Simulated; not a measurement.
**LuAsO4, one structure, two calculations**

Cell: an entry of the Crystallography Open Database (COD), its atoms then relaxed with PBE in this cell.

Space group I4_1/amd:1 (No. 141); a = 6.9490, c = 6.2270 Å.

```
site  Wyckoff  site symmetry       x       y       z
  Lu       4a           -4m2  0.0000  0.5000  0.2500
  As       4b           -4m2  0.0000  0.0000  0.5000
   O      16h            .m.  0.0000  0.1842  0.3210
```

One atom of each set is listed; the run and its k-mesh use a cell of 12 atoms with edges of 5.82, 5.82, 5.82 Å.

First run. Computed with an electronic-structure code: DFT, PBE, plane waves and PAW, scalar-relativistic, 420 eV cutoff, Γ-centred 5×5×5 k-points, Fermi–Dirac smearing 0.02 eV.

```
site  V_zz (10²¹ V/m²)     η
  Lu              2.94  0.00
  As             -3.09  0.00
   O             12.85  0.16
```

Second run. The same atoms and settings, except that spin–orbit coupling is included (fully relativistic PAW files).

(1) Given the first result, estimate the second.

## Answers

(1) 

```tsv
site	V_zz	η	change of V_zz
Lu	2.88	0.00	-0.06
As	-3.05	0.00	+0.04
O	12.86	0.16	+0.01
```

The largest change of V_zz is on Lu, from 2.94 to 2.88. In per cent, |V_zz| changes by -2 on Lu, -1 on As, 0 on O (all sites that start above 0.5).

For the first run: At this cell the PBE pressure is 6 GPa, so with PBE the cell would grow if it were relaxed.
For the second run: At this cell the PBE pressure is 5 GPa, so with PBE the cell would grow if it were relaxed.

Run times: of two timed runs behind this (inputs of 12 atoms), the shorter needed 92 s of wall time and the longer 4.7 min, on one thread of Intel Xeon at 2.5 GHz (Skylake/Cascade Lake). Launch command: `dft run input.yaml --threads 1 --pin off --max-ram 3072MiB --backend cpu --events-out ev --progress --plain --runs-dir out`. The hosts were shared with other jobs. The program was a development build.
